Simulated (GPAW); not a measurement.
A run of GPAW 26.7.0 is set up as follows.

run.py

```python
from ase import Atoms
from ase.dft.bandgap import bandgap
from ase.io import write
from ase.units import GPa
from gpaw import GPAW, PW

atoms = Atoms(['Zr', 'Zr', 'O', 'O', 'O', 'O'],
              cell=[[4.8677074977, 0.0, 0.0],
                    [0.0, 4.8677074977, 0.0],
                    [0.0, 0.0, 3.2587998175]],
              scaled_positions=[[0.5, 0.5, 0.5],
                                [0.0, 0.0, 0.0],
                                [0.30559733, 0.69440267, 0.0],
                                [0.80559733, 0.80559733, 0.5],
                                [0.19440267, 0.19440267, 0.5],
                                [0.69440267, 0.30559733, 0.0]],
              pbc=True)

calc = GPAW(mode=PW(600),
            xc='LDA',
            kpts={'size': (5, 5, 7), 'gamma': True},
            occupations={'name': 'fermi-dirac', 'width': 0.05},
            nbands=43,
            maxiter=120,
            txt='gpaw.txt')
atoms.calc = calc
energy = atoms.get_potential_energy()
forces = atoms.get_forces()
stress = atoms.get_stress()
calc.write('gs.gpw')
write('result.traj', atoms)
print(f'Energy: {energy:.6f} eV')
print('Forces (eV/A):')
print(forces.round(4))
print('Stress (GPa):', (stress / GPa).round(3))
print('Fermi level:', round(calc.get_fermi_level(), 4), 'eV')
print(f'Gap: {bandgap(calc)[0]:.4f} eV, direct: {bandgap(calc, direct=True)[0]:.4f} eV')
```

Potentials or basis: the program's PAW data sets (release 1.2.1) made for this functional, pw.

Command:

```console
$ OMP_NUM_THREADS=1 python run.py
```

Task: Estimate the largest force.

Result: 0.131 eV/Å.

Task: Predict the pressure.

Result: -14.7 GPa.

Task: Estimate the band gap on the k mesh.

Result: 3.49 eV, direct.

Forces in eV/Å, atoms in the order of the input:
```
Zr   0.000  0.000  0.000
Zr   0.000  0.000  0.000
O    0.092 -0.092  0.000
O    0.092  0.092  0.000
O   -0.092 -0.092  0.000
O   -0.092  0.092  0.000
```

Caveat: the cutoff is short for stress and forces, so pressures can be off by a GPa or more; an odd mesh through Γ misses points on the zone boundary, where band edges often lie.

Cost: a run of the LDA single point behind this (6 atoms in its input) took 77 s on one thread of Arm Neoverse V1. The host was shared with other jobs.
